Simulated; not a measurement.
System: NbFeO$_{4}$ (parent space group No. 12, strained and rattled), 12 atoms in the cell.

```
CELL_PARAMETERS angstrom
0.03389 -3.77731 -0.00199
-6.21466 1.94396 -0.02593
1.97299 -0.02115 -6.36225
ATOMIC_POSITIONS crystal
Fe 0.26869 0.76715 0.94116
Fe 0.65853 0.53256 0.51513
Nb 0.37367 0.95193 0.48953
Nb 0.58151 0.36819 0.96187
O 0.21229 0.63753 0.59302
O 0.74755 0.67715 0.89340
O 0.12719 0.44437 0.93083
O 0.85195 0.88843 0.54247
O 0.42898 0.04167 0.84781
O 0.54590 0.27267 0.58570
O 0.34828 0.90045 0.21934
O 0.60765 0.43707 0.24891
```

All numbers below come from PBE, plane waves, PAW datasets (generated soft set 1).

Cutoff 420 eV; k-mesh 3×2×2 Γ-centred; Fermi–Dirac smearing of 0.15 eV; starting moments Fe1 4, Fe2 -4 μB.

The self-consistency threshold on the density residual (dr2_threshold) took the values 1e-3, 1e-4, 1e-5, 1e-6, 1e-8, 1e-10 eV.

Question: How loose may it be if the forces are to lie within 5 meV/Å (rms) of the tightest run?

Answer: Even the loosest value tried, 1e-3 eV, does; the program's other convergence tests apply too.

| threshold (eV) | SCF iterations | E − E(tightest) (meV/atom) | rms force change (meV/Å) |
| --- | --- | --- | --- |
| 1e-3 | 13 | 0.008 | 2.20 |
| 1e-4 | 15 | 0.001 | 0.71 |
| 1e-5 | 16 | 0.000 | 0.49 |
| 1e-6 | 19 | 0.000 | 0.12 |
| 1e-8 | 20 | 0.000 | 0.00 |
| 1e-10 | 23 | 0.000 | 0.00 |

The k-mesh is coarse, so these values belong to this mesh and can lie far from the converged ones. One magnetic order was tried; another may lie lower.
